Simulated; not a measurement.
## BaTiO3: Te on an O site

Level of theory: PBEsol, no spin polarisation, scalar-relativistic; plane waves to 420 eV (PAW set soft_2), k-mesh 2×2×2 shifted by half a step.

The relaxed host crystal (Kohn–Sham gap 2.14 eV):

```
Ba Ti O
1.0
     3.94992    0.00000    0.00000
     0.00000    2.82845    2.83866
     0.00000   -2.82845    2.83866
Ba Ti O
1 1 3
Direct
  0.00000 0.00363 0.00363
  0.50000 0.51648 0.51648
  0.50000 0.98148 0.49032
  0.50000 0.49032 0.98148
  0.00000 0.48799 0.48799
```

Supercell of 30 atoms, rows of the matrix [[1,-1,-1],[-1,-1,-1],[0,1,-2]] times the cell vectors; Te on an O site at (0.500, 0.981, 0.490) in fractions of the cell above. Atoms are relaxed at the host's cell.

Distances from the Te atom (Å), by shell of the perfect crystal:

```csv
shell,perfect crystal,"relaxed, charge 0"
1 Ti,1.87,2.37
1 Ti,2.15,2.38
2 Ba,2.78,2.90
5 O,2.81 (2.78 to 2.83),2.99 (2.96 to 3.08)
```

| charge | gap of the cell on the mesh (eV) | carriers |
| --- | --- | --- |
| 0 | 1.14 | none in the bands |

On this mesh the host's own supercell has a gap of 2.32 eV.

Formation energy of the neutral defect: 10.02 eV, taking atoms from and to the elements' standard states (no corrections for gases), so it belongs to those chemical potentials alone.

Relaxed cell at charge 0:

```
BaTiO3 Te_O charge 0
1.0
     3.9499    0.0000   -5.6773
    -3.9499    0.0000   -5.6773
     0.0000    8.4854   -2.8387
Ba Ti Te O
6 6 1 17
Direct
  0.3236 0.3415 0.6569
  0.1716 0.1653 0.3285
  0.0165 0.9771 0.0189
  0.8415 0.8236 0.6569
  0.6653 0.6716 0.3285
  0.4771 0.5165 0.0189
  0.8567 0.3567 0.6176
  0.6593 0.1593 0.3300
  0.4691 0.9691 0.0149
  0.3284 0.8284 0.6641
  0.1655 0.6655 0.3300
  0.9869 0.4869 0.9956
  0.6779 0.1779 0.8433
  0.5136 0.0136 0.5058
  0.3308 0.8308 0.1902
  0.1753 0.6753 0.8314
  0.0174 0.5174 0.4941
  0.8302 0.3302 0.1578
  0.7699 0.2699 0.4806
  0.5756 0.0756 0.1868
  0.4070 0.9070 0.8502
  0.2555 0.7555 0.5046
  0.0863 0.5863 0.1754
  0.9367 0.4367 0.8247
  0.5996 0.6041 0.6472
  0.4192 0.4232 0.3356
  0.2375 0.2391 0.0143
  0.1041 0.0996 0.6472
  0.9232 0.9192 0.3356
  0.7391 0.7375 0.0143
```

Caveats: semilocal functionals make gaps too small, which shifts levels too; small supercell, so energies and levels can be off by tenths of an eV; the atoms kept the symmetry of the start, so a distorted state could lie lower.

Cost: 4 of the runs behind this (inputs of 5 to 30 atoms) needed 4.1 to 40 s of wall time each, on 8 threads of Arm Neoverse V2. For example: PBEsol single point (30 atoms), 4.4 s; PBEsol cell relaxation (5 atoms), 14 s; PBEsol relaxation (30 atoms), 40 s. Launch command: `dft run input.yaml --threads 8 --pin off --max-ram 16384MiB --backend cpu --events-out ev --progress --plain --runs-dir out`. This isn't a like-for-like benchmark. The machines were shared with other jobs. The program was a development build.
